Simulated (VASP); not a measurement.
Set up this calculation in VASP 6.6.1, as the native input.

* Task: single point
* Functional: PBE
* Potentials or basis: VASP PAW PBE potentials, release 64 (Cs_sv, H)
* Cutoff: 520 eV
* k mesh: 6 × 6 × 4
* Occupations: gaussian, width 0.02 eV
* Spin: no spin polarisation
* Dipole correction: no
* Further INCAR settings: ALGO = Normal; EDIFF = 1e-06; NBANDS = 18

The structure of CsH lies in POSCAR:

```
CsH
1.0
    3.2007962675      3.2007962675      0.0000000000
   -3.2007962675      3.2007962675      0.0000000000
    0.0000000000      0.0000000000      6.6903297897
Cs H
2 2
Direct
    0.0000000000      0.0000000000      0.0000000000
    0.5000000000      0.5000000000      0.5000000000
    0.5000000000      0.5000000000      0.0000000000
    0.0000000000      0.0000000000      0.5000000000
```

The cell isn't the ideal one: uniaxial strain along c, a, b and atoms relaxed: +4.0 %.

These files were run (other wordings do the same):

INCAR

```
ALGO     = Normal         # electronic algorithm
EDIFF    = 1E-6           # SCF threshold, eV
ENCUT    = 520            # plane-wave cutoff, eV
GGA      = PE             # functional
ISIF     = 2              # what is computed and relaxed
ISMEAR   = 0              # smearing method
LASPH    = T              # aspherical terms in the spheres
LCHARG   = F              # write CHGCAR
LREAL    = F              # projectors in reciprocal space
LWAVE    = F              # write WAVECAR
NBANDS   = 18             # bands
NELM     = 100            # most SCF steps
PREC     = Accurate       # precision mode
SIGMA    = 0.02           # smearing width, eV
```

KPOINTS

```
k-points
0
Gamma
  6 6 4
```

Potentials or basis: VASP PAW PBE potentials, release 64 (Cs_sv, H).

Launch:

```console
$ cat potpaw_PBE.64/Cs_sv/POTCAR potpaw_PBE.64/H/POTCAR > POTCAR
$ mpirun -np 1 vasp_std > vasp.out
```

Results of the run:

* Pressure: -0.2 GPa
* Band gap on the k mesh: 2.36 eV

Caveat: spin-orbit coupling is left out, which moves the levels of the heavy elements.

Wall time 52 s on 1 thread of Intel(R) Xeon(R) Platinum 8488C (Sapphire Rapids), on a shared host, peak memory 0.25 GiB.
